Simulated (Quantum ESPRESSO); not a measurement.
The system is MnAu.

```
Au Mn
1.0
     3.18872    0.00000    0.00000
     0.00000    3.18872    0.00000
     0.00000    0.00000    3.30986
Au Mn
1 1
Direct
  0.00000 0.00000 0.00000
  0.50000 0.50000 0.50000
```

The cell comes from a database or a generator and needn't be the stable form of this composition.

Program: Quantum ESPRESSO 7.5. Alike in all runs: task single point; potentials or basis GBRV 1.5 PBEsol; spin collinear, ferromagnetic start; cell as given; k mesh 8 × 8 × 8; cutoff (eV) 612; smearing fermi-dirac 0.05 eV.

Problem. Order these runs on this cell by their pressure, lowest first.
A. level PBEsol+U; U Au d U = 5 eV, Mn d U = 5 eV
B. level PBEsol+U; U Au d U = 4 eV, Mn d U = 4 eV
C. level PBEsol+U; U Au d U = 1 eV, Mn d U = 1 eV
D. level PBEsol+U; U Au d U = 6 eV, Mn d U = 6 eV
E. level PBEsol

Solution. E (-7.9 GPa), C (-4.4 GPa), B (4.5 GPa), A (6.9 GPa), D (9.0 GPa).

Caveats: the U is typed as a test and isn't derived for this compound (some runs).

Wall-clock times with 2 atoms in the input: PBEsol single point, 33 s; PBEsol+U single point (4 runs), 34 to 40 s each. They ran on 2 MPI ranks of Arm Neoverse V2. The times give a sense of scale, and aren't a controlled comparison. The hosts were shared with other jobs, which can slow a run.
